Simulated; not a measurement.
# Ta2O5 (I4/mmm): relaxation of cell and atoms with PBEsol

Aim: the relaxation of cell and atoms of Ta2O5 with PBEsol.

All numbers are computed with an electronic-structure code; they aren't measurements. Logs are shortened: lines on timing, memory, paths and dates and some standing lists are left out, and cuts for length are marked.

## 1. Starting point

The structure is tetragonal, space group I4/mmm (No. 139). The conventional cell has a = 5.303 Å, b = 5.303 Å, c = 9.587 Å, α = 90.00°, β = 90.00°, γ = 90.00°. Around Ta (site symmetry 4mm) lie 5 O at 1.90 to 1.94 Å. Around O (site symmetry 2/m) lie 2 Ta at 1.94 Å. Around O (site symmetry 4/mmm) lie 2 Ta at 1.90 Å.

The cell comes from a database or a generator and needn't be the stable form of this composition.

## 2. Relaxation of cell and atoms, PBEsol

Contents of input.yaml:

```yaml
crystal:
  lattice:
    - [-2.651726, 2.651726, 4.793525]
    - [2.651726, -2.651726, 4.793525]
    - [2.651726, 2.651726, -4.793525]
  atoms:
    - { symbol: Ta, position: [0.801911, 0.801911, 0.0] }
    - { symbol: Ta, position: [0.198089, 0.198089, 0.0] }
    - { symbol: O, position: [0.5, 0.5, 0.5] }
    - { symbol: O, position: [0.0, 0.0, 0.5] }
    - { symbol: O, position: [0.0, 0.5, 0.0] }
    - { symbol: O, position: [0.5, 0.0, 0.0] }
    - { symbol: O, position: [0.0, 0.0, 0.0] }
hamiltonian:
  xc: pbesol
  pseudopotentials: { kind: paw }
kpoints:
  mp_grid: { grid: [7, 7, 7] }
scf:
  occupations: { method: fermi_dirac, width: 0.05 }
output:
  forces: true
  stress: true
  eigenvalues: true
relax:
  f_tol: 0.01
  max_steps: 40
  cell: { stress_tol: 0.05 }
```

Potentials or basis: built-in PAW.

Run with:

```sh
dft run input.yaml --threads 4 --pin off --max-ram 11264MiB --backend cpu --events-out ev --progress --plain --runs-dir out
```

The log of the run:

```text
Warning: RAYON_NUM_THREADS=4 ignored (pool sized by the plan → 4); use --threads N
Engine: dft, aarch64-unknown-linux-gnu
Pseudopotentials: kind: paw
Pseudopotential: Ta, paw, valence charge 13, recommended cutoff 420 eV (normal), Ta.paw
Pseudopotential: O, paw, valence charge 6, recommended cutoff 420 eV (normal), O.paw
Functional definition: PBEsol
  exchange = pbesol_x
  correlation = pbesol_c
Crystal: 7 atoms, lattice volume = 134.826 Å³
Basis set: ecut = 420 eV, 2625 PW (Γ), exchange–correlation on 90×90×90 points (8 copies of the dense FFT grid, shifted against one another)
Bands: 35, of which v1, the nominal top of the filled ones, is band 28 counted from 1 (27 counted from 0)
Symmetry: 16 space group operations
Space group: I4/mmm (ITA 139), of the structure as read, at distance tolerance 5.1e-5 Å
k-points: 40 of 343
Non-local potential: Ta, projectors of the file, l = 0: 3, l = 1: 2, l = 2: 2, l = 3: 1
Non-local potential: O, projectors of the file, l = 0: 2, l = 1: 2, l = 2: 1
PAW form: soft (Blöchl's): semilocal exchange-correlation on the pseudo side does not see the compensation charge
PAW frozen core: Ta, regenerated for the run's functional, and the local potential with it (the file was generated under x = pbe(κ = 0.804, μ = 0.2195149727645171), c = pbe(β = 0.06672455060314922))
PAW frozen core: O, regenerated for the run's functional, and the local potential with it (the file was generated under x = pbe(κ = 0.804, μ = 0.2195149727645171), c = pbe(β = 0.06672455060314922))
PAW one-centre angular grid: Ta, 590 points (default); XC on 64 Gauss nodes
PAW one-centre angular grid: O, 110 points (default); XC on 64 Gauss nodes
Initial density: superposition of atomic densities (neutral atoms: chi_scale 0, normalization atom), corrected by the library's trained network
Initial wavefunctions: pseudopotential atomic-orbital guess
Functional: x = pbesol(κ = 0.804, μ = 0.12345679012345678), c = pbesol(β = 0.046)
SCF iter   1: F=—  HF=-22423.531334 eV  |F-HF|=—  |Δ(HF+E_count)|=         —  Δρ=1.49e-2  dr2=2.50e-1  ethr=1.77e-3  ⟨swp⟩=5.8  Hψ=5837  notcnv=0
preconditioner: auto → Resta (q_TF=auto, 2.357 Å⁻¹)  ε∞=4.4  [insulator: Δε(μ)=1.353 eV  Ē_g=10.932 eV  σ=0.050 eV  W_gap=1.00  n_scr=30 (ndim 8)  ℏωp=20.2 eV  f_vac=0.315  D(μ)=0.00/eV (n_scr^D=0)  ε∞_Penn≈4.4]
SCF iter   2: F=—  HF=-22423.487117 eV  |F-HF|=—  |Δ(HF+E_count)|=   4.42e-2  Δρ=5.37e-3  dr2=2.88e-2  ethr=4.47e-4  ⟨swp⟩=2.1  Hψ=2608  notcnv=0  defer=68
SCF iter   3: F=—  HF=-22423.481871 eV  |F-HF|=—  |Δ(HF+E_count)|=   5.25e-3  Δρ=1.61e-3  dr2=1.75e-3  ethr=5.15e-5  ⟨swp⟩=2.0  Hψ=2145  notcnv=0  defer=68
SCF iter   4: F=—  HF=-22423.484443 eV  |F-HF|=—  |Δ(HF+E_count)|=   2.57e-3  Δρ=3.08e-4  dr2=2.12e-4  ethr=3.12e-6  ⟨swp⟩=2.9  Hψ=2574  notcnv=0  defer=68
SCF iter   5: F=—  HF=-22423.484776 eV  |F-HF|=—  |Δ(HF+E_count)|=   3.33e-4  Δρ=3.46e-4  dr2=1.53e-4  ethr=3.78e-7  ⟨swp⟩=2.0  Hψ=2166  notcnv=0  defer=68
SCF iter   6: F=—  HF=-22423.484821 eV  |F-HF|=—  |Δ(HF+E_count)|=   4.52e-5  Δρ=1.08e-4  dr2=2.09e-5  ethr=2.73e-7  ⟨swp⟩=2.0  Hψ=2078  notcnv=0  defer=68
SCF iter   7: F=—  HF=-22423.485001 eV  |F-HF|=—  |Δ(HF+E_count)|=   1.80e-4  Δρ=2.84e-5  dr2=1.70e-6  ethr=3.73e-8  ⟨swp⟩=2.0  Hψ=1834  notcnv=0  defer=68
[... 79 lines left out ...]
Fermi energy:    5.164324 eV
--- Per-component energies (eV) ---
  E_band       = -735.293566
  E_kinetic    = 1596.754587
  E_local      = -5733.714834  (includes V_loc(G=0)·N_el)
  E_nonlocal   = 277.677577
  E_hartree    = 2200.976481
  E_xc         = -792.320625
  E_vxc        = -866.876314  (∫ρ·V_xc dr)
  E_paw        = -17308.707572  (= ΣΔE_a)
  E_vpaw       = -411.099781  (= ΣTr[D̂ρ^β])
  E_aug_tail   = 0.012522  (compensation charges beyond the density's cutoff)
  E_ewald      = -2664.816671
  E_core_change = 0.603732  (= ΣΔE_core)
  E_smearing   = -0.000000  (= −TS)
  E_closure    = -0.000000  (closes the sum)
  Σ components = -22423.534803   (vs F -22423.534803, Δ=0.00e0)
--- Forces (eV/Å), atoms counted from 1 ---
  atom   1  Ta     0.00000000    -0.00000000    -0.00302334
  atom   2  Ta     0.00000000    -0.00000000     0.00302334
  atom   3  O      0.00000000     0.00000000    -0.00000000
  atom   4  O      0.00000000     0.00000000    -0.00000000
  atom   5  O      0.00000000    -0.00000000    -0.00000000
  atom   6  O      0.00000000    -0.00000000    -0.00000000
  atom   7  O     -0.00000000     0.00000000    -0.00000000
  max |Σ_I F_I| component: 2.08e-17 eV/Å
--- Stress (GPa, compression-positive) ---
       -0.004089       0.000000       0.000000
        0.000000      -0.004089      -0.000000
       -0.000000      -0.000000       0.004475
  P = ⅓ Tr σ = -0.0012 GPa (-0.012 kbar)
--- Band table (eV; the first three rows and the last of 40) ---
  k-point 0: bands = ["-63.9437", "-63.9420", "-30.8256", "-30.7177", "-30.5998", "-30.5998", "-30.4858", "-30.4858", "-14.2906", "-13.6304", "-13.1487", "-12.1864", "-12.1864", "-2.0844", "-1.9517", "-1.8877", "-1.1540", "-0.9924", "-0.9924", "1.0531", "1.1068", "1.1068", "2.3071", "2.3071", "2.8335", "3.1366", "3.1366", "4.3131", "5.9513", "6.2792", "6.2792", "6.9484", "8.5699", "10.4746", "10.5398"]
  k-point 1: bands = ["-63.9436", "-63.9421", "-30.8254", "-30.7198", "-30.6011", "-30.5755", "-30.5091", "-30.4848", "-14.2504", "-13.5531", "-13.0535", "-12.4591", "-12.1959", "-2.0092", "-1.9407", "-1.3830", "-0.9938", "-0.9099", "-0.9024", "0.7256", "0.9961", "1.1007", "1.9344", "2.2952", "2.5389", "2.6619", "2.8976", "4.0859", "6.2971", "6.6355", "6.9144", "7.1627", "8.8564", "10.1192", "10.4374"]
  k-point 2: bands = ["-63.9433", "-63.9424", "-30.8242", "-30.7218", "-30.6040", "-30.5616", "-30.5231", "-30.4824", "-14.1956", "-13.4412", "-13.0071", "-12.7021", "-12.2168", "-2.0040", "-1.9182", "-1.0318", "-0.9914", "-0.2176", "-0.2073", "-0.1145", "1.0182", "1.0775", "1.6243", "1.9363", "2.1607", "2.2836", "2.5096", "3.3901", "6.3196", "7.6065", "7.8900", "8.1937", "9.0359", "9.4919", "9.9362"]
  k-point 39: bands = ["-63.9432", "-63.9425", "-30.8184", "-30.7264", "-30.5981", "-30.5978", "-30.4876", "-30.4873", "-14.1118", "-13.7485", "-13.1055", "-12.2826", "-12.2452", "-1.9496", "-1.8574", "-1.7604", "-1.0564", "-0.1501", "-0.1094", "-0.0863", "0.0271", "0.7521", "1.8670", "1.9172", "2.6817", "2.7126", "3.0596", "4.2084", "6.4309", "8.1732", "8.3086", "9.0140", "9.2822", "9.3974", "9.5699"]
--- Relaxed structure (5 steps of the walk, 5 accepted, 2 SCFs on fresh bases) ---
  F+E_penalty+E_count = -22423.53480283 eV   max|allowed force component| = 3.023e-3 eV/Å   (the final SCF, on the basis selected at the relaxed cell)
  cell:  # Å, volume = 131.5992 Å³
    - [-2.620386722548334, 2.620386722548334, 4.791400656998772]
    - [2.620386722548334, -2.620386722548334, 4.791400656998772]
    - [2.620386722548334, 2.620386722548334, -4.791400656998772]
  atoms:
    - { symbol: Ta, position: [0.8033593320973799, 0.8033593320973799, 6.790933290658537e-34] }
    - { symbol: Ta, position: [0.19664066790262003, 0.19664066790262003, 7.335475956778979e-34] }
    - { symbol: O, position: [0.5, 0.5, 0.5] }
    - { symbol: O, position: [0.0, 0.0, 0.5] }
    - { symbol: O, position: [0.0, 0.5, 0.0] }
    - { symbol: O, position: [0.5, 0.0, 0.0] }
    - { symbol: O, position: [-4.700838455733958e-34, 2.6210891387141296e-33, 2.5248914365279066e-33] }
```

Wall time 15 s (4 threads of Arm Neoverse V2, shared host); peak memory 0.56 GiB.

Results:

```yaml
Free_energy: -22423.5348 eV
Relaxed_volume: 18.80 Å³/atom
Relaxed_cell: a = 6.057 Å, b = 6.057 Å, c = 6.057 Å, α = 128.73°, β = 128.73°, γ = 75.44°
Space_group_after_relaxing_to_0.05_Å: I4/mmm (No. 139)
Energy_gained_by_relaxing: 7.1 meV/atom
Ionic_steps: 7
Pressure_after_relaxing: 0.0 GPa
Largest_force_after_relaxing: 0.003 eV/Å
Band_gap_on_the_k_mesh: 1.64 eV, direct
```

Forces on the atoms (eV/Å):
```
Ta   0.000  0.000 -0.003
Ta   0.000  0.000  0.003
O    0.000  0.000  0.000
O    0.000  0.000  0.000
O    0.000  0.000  0.000
O    0.000  0.000  0.000
O    0.000  0.000  0.000
```

Step by step:
| step | energy change (eV) | largest force (eV/Å) | volume (Å³) |
| --- | --- | --- | --- |
| 1 | 0.0000 | 0.1173 | 134.83 |
| 2 | -0.0586 | 0.0528 | 131.23 |
| 3 | -0.0582 | 0.0231 | 131.66 |
| 4 | -0.0581 | 0.0057 | 131.69 |
| 5 | -0.0498 | 0.0059 | 131.69 |
| 6 | -0.0501 | 0.0031 | 131.60 |
| 7 | -0.0498 | 0.0030 | 131.60 |

Final structure:
```cif
data_structure
_symmetry_space_group_name_H-M 'P 1'
_symmetry_Int_Tables_number 1
_cell_length_a 6.0573
_cell_length_b 6.0573
_cell_length_c 6.0573
_cell_angle_alpha 128.734
_cell_angle_beta 128.734
_cell_angle_gamma 75.438
_cell_volume 131.60
loop_
_atom_site_label
_atom_site_type_symbol
_atom_site_fract_x
_atom_site_fract_y
_atom_site_fract_z
_atom_site_occupancy
Ta1 Ta 0.80336 0.80336 0.00000 1
Ta2 Ta 0.19664 0.19664 0.00000 1
O1 O 0.50000 0.50000 0.50000 1
O2 O 0.00000 0.00000 0.50000 1
O3 O 0.00000 0.50000 0.00000 1
O4 O 0.50000 0.00000 0.00000 1
O5 O 0.00000 0.00000 0.00000 1
```

Caveat: odd divisions of the mesh miss points on the zone boundary, where band edges often lie, so the gap on the mesh can be too wide; the plane-wave basis is chosen anew once the cell has moved, so the energies of steps on either side of that aren't comparable; the pressure holds a Pulay correction of +0.5 GPa for the finite cutoff; spin-orbit coupling is left out, which moves the levels of the heavy elements; the PAW data sets come from PBE, with cores solved anew for the run's functional, which leaves a small shift of forces and pressure.
